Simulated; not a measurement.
## Two inputs for BaTeMo₂O₉

This input was run with an electronic-structure code:

```yaml
crystal:
  lattice:
    - [5.5346, 0.0, 0.0]
    - [0.0, 7.4562, 0.0]
    - [-0.1382990818, 0.0, 8.8331174001]
  atoms:
    - { symbol: Ba, position: [0.27776, 0.7445, 0.067206] }
    - { symbol: Ba, position: [0.72224, 0.2445, 0.932794] }
    - { symbol: Te, position: [0.61819, 0.51462, 0.425833] }
    - { symbol: Te, position: [0.38181, 0.01462, 0.574167] }
    - { symbol: Mo, position: [0.22569, 0.27524, 0.22768] }
    - { symbol: Mo, position: [0.77431, 0.77524, 0.77232] }
    - { symbol: Mo, position: [0.79217, 0.95108, 0.32593] }
    - { symbol: Mo, position: [0.20783, 0.45108, 0.67407] }
    - { symbol: O, position: [0.2899, 0.4313, 0.4392] }
    - { symbol: O, position: [0.7101, 0.9313, 0.5608] }
    - { symbol: O, position: [0.5395, 0.7318, 0.3326] }
    - { symbol: O, position: [0.4605, 0.2318, 0.6674] }
    - { symbol: O, position: [0.5472, 0.5946, 0.6309] }
    - { symbol: O, position: [0.4528, 0.0946, 0.3691] }
    - { symbol: O, position: [0.5038, 0.3952, 0.1895] }
    - { symbol: O, position: [0.4962, 0.8952, 0.8105] }
    - { symbol: O, position: [0.0152, 0.4316, 0.1644] }
    - { symbol: O, position: [0.9848, 0.9316, 0.8356] }
    - { symbol: O, position: [0.2227, 0.1182, 0.082] }
    - { symbol: O, position: [0.7773, 0.6182, 0.918] }
    - { symbol: O, position: [0.9716, 0.1531, 0.3596] }
    - { symbol: O, position: [0.0284, 0.6531, 0.6404] }
    - { symbol: O, position: [0.0194, 0.7937, 0.3334] }
    - { symbol: O, position: [0.9806, 0.2937, 0.6666] }
    - { symbol: O, position: [0.7203, 0.9651, 0.1337] }
    - { symbol: O, position: [0.2797, 0.4651, 0.8663] }
kpoints:
  mp_grid: { grid: [4, 3, 3] }
scf:
  occupations: { method: methfessel_paxton, width: 1.0 }
  max_iter: 80
hamiltonian:
  xc: pbe
  pseudopotentials: { kind: paw }
output:
  forces: true
  stress: true
  populations: true
  efg:
    quadrupole_moments_barn: { Ba: 0.236, Mo: -0.022, O: -0.02558 }
    contact_densities: true
```

It converged. Of its output the block on the nuclei alone is shown, without the SCF iterations, energies, forces and stress (one atom of each set):

```
--- PAW observables at the nuclei: V_zz in 10²¹ V/m², potentials from the cell's mean, atoms counted from 1 ---
  atom   1  Ba V_zz =    +8.248802   η = 0.4094   by run symmetry: allowed   C_q = +47.0714 MHz
            electrostatic potential = -9623.969645 V   contact ρ = 2065451.443409 e/Å³
  atom   3  Te V_zz =   -47.009329   η = 0.3462   by run symmetry: allowed
            electrostatic potential = -8645.761418 V   contact ρ = 1468795.356188 e/Å³
  atom   5  Mo V_zz =    +5.578135   η = 0.2541   by run symmetry: allowed   C_q = -2.9673 MHz
            electrostatic potential = -6348.202556 V   contact ρ = 595298.594271 e/Å³
  atom   7  Mo V_zz =    +6.535874   η = 0.8839   by run symmetry: allowed   C_q = -3.4768 MHz
            electrostatic potential = -6348.146035 V   contact ρ = 595298.059457 e/Å³
  atom   9  O  V_zz =    -8.594498   η = 0.9695   by run symmetry: allowed   C_q = +5.3159 MHz
            electrostatic potential = -624.433847 V   contact ρ = 2158.104838 e/Å³
  atom  11  O  V_zz =   +10.975364   η = 0.5452   by run symmetry: allowed   C_q = -6.7885 MHz
            electrostatic potential = -624.832498 V   contact ρ = 2158.280382 e/Å³
  atom  13  O  V_zz =    -7.925819   η = 0.8691   by run symmetry: allowed   C_q = +4.9023 MHz
            electrostatic potential = -624.754802 V   contact ρ = 2157.866609 e/Å³
  atom  15  O  V_zz =    -2.602963   η = 0.5903   by run symmetry: allowed   C_q = +1.6100 MHz
            electrostatic potential = -624.615373 V   contact ρ = 2159.465349 e/Å³
  atom  17  O  V_zz =    +2.300064   η = 0.8008   by run symmetry: allowed   C_q = -1.4226 MHz
            electrostatic potential = -624.625233 V   contact ρ = 2160.395906 e/Å³
  atom  19  O  V_zz =    +3.089583   η = 0.2389   by run symmetry: allowed   C_q = -1.9110 MHz
            electrostatic potential = -624.454107 V   contact ρ = 2160.096092 e/Å³
  atom  21  O  V_zz =    +4.670120   η = 0.3649   by run symmetry: allowed   C_q = -2.8886 MHz
            electrostatic potential = -624.433485 V   contact ρ = 2158.364978 e/Å³
  atom  23  O  V_zz =    +3.359733   η = 0.7762   by run symmetry: allowed   C_q = -2.0781 MHz
            electrostatic potential = -624.573036 V   contact ρ = 2160.839711 e/Å³
  atom  25  O  V_zz =    +2.648765   η = 0.5283   by run symmetry: allowed   C_q = -1.6383 MHz
            electrostatic potential = -624.544541 V   contact ρ = 2159.831295 e/Å³
```

(1) Can these gradients be trusted, and how do they compare with a run on standard settings?

## Answers

(1) No. Against the standard input the change is `scf.occupations`: {method: fermi_dirac, width: 0.02} → {method: methfessel_paxton, width: 1.0}; `scf.max_iter`: not typed → 80. A site carries the number of its first atom; V_zz in 10²¹ V/m².

```
site  V_zz standard  η standard  V_zz here  η here
  Ba           8.19        0.39       8.25    0.41
  Te          -46.2        0.34      -47.0    0.35
 Mo5           5.48        0.29       5.58    0.25
 Mo7           6.22        0.82       6.54    0.88
  O9           8.43        0.98      -8.59    0.97
 O11          10.83        0.50      10.98    0.55
 O13          -7.62        0.93      -7.93    0.87
 O15          -2.54        0.65      -2.60    0.59
 O19           2.92        0.31       3.09    0.24
 O21           4.52        0.30       4.67    0.36
 O23           3.23        0.81       3.36    0.78
 O25           2.54        0.53       2.65    0.53
```

The largest change of V_zz along a kept axis is on Te, from -46.2 to -47.0. In per cent, |V_zz| changes by +1 on Ba, +2 on Te, +2 to +5 on Mo, +1 to +6 on O (all sites that start above 0.5, bar those whose gradient vanishes or changes sign or whose main axis turns by over 40°). On O9 the largest principal value lies along another axis in the second run, so the two V_zz can't be compared directly. The table leaves out 1 of the 13 sites, with |V_zz| up to 2.31; their tensors move by 0.09 at most along any direction. The statements above cover all sites. SCF iterations: 10 and 11. The changed input holds a smearing of electronvolts, so its numbers aren't properties of the crystal.

On the reference run: The calculated pressure of 6 GPa (PBE) comes partly from the unrelaxed atoms: it is 3.0 GPa once they are relaxed in the same cell. The largest force is 0.9 eV/Å, so the atoms aren't at the calculated equilibrium and relaxing them would move these values. Without spin–orbit coupling the gradients at and beside Te can be off by some per cent, at some sites by more.

Run times: 3 timed runs behind this (inputs of 26 atoms) took 2.2 to 8 min of wall time each, on one thread of Arm Neoverse V2. Launch command: `dft run input.yaml --threads 1 --pin off --max-ram 3072MiB --backend cpu --events-out ev --progress --plain --runs-dir out`. The hosts were shared with other jobs. The program was a development build.
